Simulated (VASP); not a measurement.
The system is Mn.

```xyz
1
Lattice="-1.5405 1.5405 1.5405 1.5405 -1.5405 1.5405 1.5405 1.5405 -1.5405" Properties=species:S:1:pos:R:3 pbc="T T T"
Mn    0.0000    0.0000    0.0000
```

This isn't the form of Mn at room conditions, which is a 58-atom cubic cell.

| Property | Result |
| --- | --- |
| Program | VASP 6.6.1 |
| Task | single point |
| Functional | PBE |
| Potentials or basis | VASP PAW PBE potentials, release 64 (Mn_pv) |
| Cutoff | 520 eV |
| k mesh | 12 × 12 × 12 |
| Occupations | fermi-dirac, width 0.05 eV |
| Spin | collinear spin, ferromagnetic start |
| Starting moments | [4.0] μB |

On this cell: pressure -10.2 GPa; net moment 3.05 μB per cell; site moments Mn +2.97 μB; band gap on the k mesh none (metal or under the smearing width).

The same run follows on a disturbed copy (cell strained at random at fixed volume):

```xyz
1
Lattice="-1.5406 1.4944 1.5355 1.5253 -1.5217 1.5475 1.5801 1.5612 -1.5628" Properties=species:S:1:pos:R:3 pbc="T T T"
Mn   -0.0378   -0.0568   -0.0632
```

**Question.** What does the disturbed cell give?

**Answer.** The energy (extrapolated to zero smearing) moves by +3.4 meV/atom; pressure -10.3 GPa; net moment 3.04 μB per cell; site moments Mn +2.96 μB; band gap on the k mesh none (metal or under the smearing width).

Stress tensor (GPa, compression positive):
```
 -9.95  -1.83   0.70
 -1.83 -10.71   1.23
  0.70   1.23 -10.24
```

Caveats: the cell was measured hot, at 1413 K.

Run times: of two timed runs behind this (PBE single point), the shorter took 37 s of wall time and the longer 5.8 min, on one MPI rank of Intel Xeon Platinum 8488C (Sapphire Rapids). Launch command: `mpirun -np 1 vasp_std > vasp.out`. The hosts were shared with other jobs, which can slow a run.
